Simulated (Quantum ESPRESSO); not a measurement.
ThP under changes of volume

One of the cells (25.187 Å³/atom); the others are scaled copies at fixed shape and fractional positions:

```
CELL_PARAMETERS angstrom
0.00000 2.93129 2.93129
2.93129 0.00000 2.93129
2.93129 2.93129 0.00000
ATOMIC_POSITIONS crystal
Th 0.50000 0.50000 0.50000
P 0.00000 0.00000 0.00000
```

```yaml
Program: Quantum ESPRESSO 7.5
Functional: PBE
Potentials_or_basis: unnamed-code NC SR PBE actinides with PseudoDojo
Cutoff: 952 eV
Density_cutoff: 3810 eV
k_mesh: 8 × 8 × 8
Occupations: fermi-dirac, width 0.05 eV
Spin: no spin polarisation
```

```csv
volume (Å³/atom),energy over the lowest point (meV/atom),pressure (GPa)
23.705,31.99,7.5
24.199,13.31,4.7
24.693,2.92,2.1
25.187,0.00,-0.2
25.681,3.82,-2.3
26.175,?,?
```

What does the run at 26.175 Å³/atom give?

Energy over the lowest point 13.71 meV/atom; pressure -4.1 GPa.

Worked out: A Birch-Murnaghan fit of order 3 (a polynomial in V^(-2/3)) to the other rows has its minimum at 25.15 Å³/atom with B0 = V·E''(V) = 112 GPa and B' = 4.2. It gives 13.72 meV/atom at 26.175 Å³/atom, against the run's 13.71, and -dE/dV = -4.1 GPa, against -4.1.

Energies are extrapolated to zero smearing.

Time and hardware: 6 timed runs behind this (PBE single point; inputs of 2 atoms) took 50 to 61 s of wall time each (median 54 s), on 2 threads of Arm Neoverse V2. Launch command: `OMP_NUM_THREADS=2 pw.x -in pw.in > pw.out`. The hosts were shared with other jobs, which can slow a run.
